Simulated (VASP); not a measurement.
Crystal: Zr.

```xyz
1
Lattice="-1.8570 1.8570 1.8570 1.8570 -1.8570 1.8570 1.8570 1.8570 -1.8570" Properties=species:S:1:pos:R:3 pbc="T T T"
Zr    0.0000    0.0000    0.0000
```

This isn't the form of Zr at room conditions, which is hcp.

The cell isn't the ideal one: volume scaled by 1.08.

```yaml
Program: VASP 6.6.1
Task: relaxation of cell and atoms
Functional: SCAN
Dispersion: D4
Potentials_or_basis: VASP PAW PBE potentials, release 64 (Zr_sv)
Cutoff: 600 eV
k_mesh: 10 × 10 × 10
Occupations: gaussian, width 0.05 eV
Spin: collinear spin, ferromagnetic start
Starting_moments: "[0.5] μB"
Hubbard_terms: Zr d U = 4 eV
```

At the start: pressure 1.7 GPa; volume 25.62 Å³/atom.

Where does the relaxation end?

Over 3 steps the energy falls by 2.5 meV/atom and the volume is 26.09 Å³/atom (+1.9 %); space group Im-3m (No. 229, to 0.05 Å); moment 1.54 μB per cell.

The path:
```tsv
step	energy change (eV)	largest force (eV/Å)	pressure (GPa)	volume (Å³)
1	0.0000	0.0000	1.70	25.62
2	0.0007	0.0000	-1.88	26.64
3	-0.0025	0.0000	-0.05	26.09
```

Final structure:
```
Zr
1.0
    -1.86849    1.86849    1.86849
     1.86849   -1.86849    1.86849
     1.86849    1.86849   -1.86849
Zr
1
Direct
  0.00000 0.00000 0.00000
```

Caveat: the PAW data sets were made with another functional, which shifts forces and pressure a little; pairwise dispersion overbinds metals, which lowers pressure and volume; the U is typed as a test and isn't derived for this compound.

Run time: the SCAN+D4+U cell relaxation behind this needed 8.5 min of wall time on one MPI rank of AMD EPYC 9R45 (Zen 5). The host was shared, so the time is rough.
